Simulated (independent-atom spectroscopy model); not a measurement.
## NbBr₄: neutron scattering length density

Material: NbBr₄, density 4.736 g/cm³ (from a cell in the Crystallography Open Database). Calculated from tabulated bound coherent scattering lengths (real part) and cross sections, with absorption scaled as 1/v; nuclear scattering only.

Wavelength 6 Å.

* Scattering length density: 2.37 × 10⁻⁶ Å⁻²
* Critical q: 0.0109 Å⁻¹
* Absorption coefficient: 0.663 cm⁻¹
* Incoherent coefficient: 0.00278 cm⁻¹
* N × coherent cross section (no crystal structure): 0.204 cm⁻¹
* 1/e length, absorption and incoherent: 15.0 mm
* X-ray scattering length density at Cu Kα (rₑNΣf₁, Henke): 34.7 × 10⁻⁶ Å⁻²
